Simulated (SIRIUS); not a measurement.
## SnS: equation of state with PBEsol

The system is SnS.

```xyz
2
Lattice="0.0000 2.9000 2.9000 2.9000 0.0000 2.9000 2.9000 2.9000 0.0000" Properties=species:S:1:pos:R:3 pbc="T T T"
Sn    2.9000    2.9000    2.9000
S     0.0000    0.0000    0.0000
```

Measurements of this composition are mostly on another form, of space group No. 62.

```json
{"Program": "SIRIUS 7.12.0", "Task": "equation of state", "Functional": "PBEsol", "Potentials or basis": "PseudoDojo 0.4.1 PBEsol standard (scalar relativistic)", "Cutoff": "983 eV", "Density cutoff": "3932 eV", "k mesh": "8 × 8 × 8", "Occupations": "fermi-dirac, width 0.05 eV", "Spin": "no spin polarisation"}
```

| Quantity | Value |
| --- | --- |
| Equilibrium volume | 23.66 Å³/atom |
| Bulk modulus | 61 GPa |
| Pressure derivative of the bulk modulus | 4.1 |

Energy against volume, from the lowest point:
| volume (Å³/atom) | energy (meV/atom) |
| --- | --- |
| 22.926 | 4.21 |
| 23.413 | 0.07 |
| 23.901 | 0.00 |
| 24.389 | 3.60 |
| 24.877 | 10.50 |
| 25.365 | 20.37 |
| 25.852 | 32.93 |

All runs of the series together: 3 min on 1 thread of Intel(R) Xeon(R) 6975P-C (Granite Rapids), with other jobs on the host.
